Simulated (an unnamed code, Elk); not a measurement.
## Do two all-electron codes agree on Sb?

```
Sb
1.0
    -1.50500    1.50500    2.48000
     1.50500   -1.50500    2.48000
     1.50500    1.50500   -2.48000
Sb
1
Direct
  0.00000 0.00000 0.00000
```

The cell comes from COD entry 9013010, which wasn't checked; take it as a given geometry.

Spin–orbit coupling is left out, though it moves levels of the heavy atoms by tenths of an eV or more.

All numbers are computed: DFT, PBE, all-electron LAPW, scalar-relativistic (unnamed code); DFT, PBE, all-electron APW+lo, Dirac cores, scalar-relativistic bands (Elk 11.2.3 with local patches).

For LAPW: a Γ-centred 19×19×19 k mesh, Fermi–Dirac smearing of 0.05 eV, basis error target 0.25 meV/atom, no spin polarisation. Elk uses a Γ-centred 15×15×15 k mesh, Fermi–Dirac smearing of 0.0544 eV, R·Kmax = 8 on the mean sphere radius, lmax = 10.

Levels are in eV from the Fermi level of each run, named by the unnamed code's filling and matched by band index.

| quantity | unnamed code | Elk | difference |
| --- | --- | --- | --- |
| third level below zero at X (0.000, 0.000, 0.500) | -6.576 | -6.534 | +0.042 |
| highest filled level at X (0.000, 0.000, 0.500) | -0.913 | -0.859 | +0.054 |
| lowest empty level at X (0.000, 0.000, 0.500) | 0.445 | 0.500 | +0.055 |
| third level below zero at S (0.342, 0.658, -0.342) | -8.387 | -8.345 | +0.042 |
| highest filled level at S (0.342, 0.658, -0.342) | -4.761 | -4.720 | +0.041 |
| lowest empty level at S (0.342, 0.658, -0.342) | 3.710 | 3.786 | +0.076 |
| highest filled level at N (0.000, 0.500, 0.000) | -7.108 | -7.068 | +0.040 |
| lowest empty level at N (0.000, 0.500, 0.000) | 2.674 | 2.750 | +0.076 |
| third empty level at N (0.000, 0.500, 0.000) | 7.273 | 7.323 | +0.050 |

(1) How closely do the listed levels (all under 8 eV) agree, and where least?

Results:

(1) On average within 53 meV; the largest difference is 76 meV, for the lowest empty level at S (0.342, 0.658, -0.342). Mesh, smearing or basis can differ between the runs, so the differences give a measure of numerical error and don't rank the programs.

Wall time of the runs: unnamed code, 50 s on one thread of Arm Neoverse V2. Some hosts were shared with other jobs. The unnamed code was a development build.
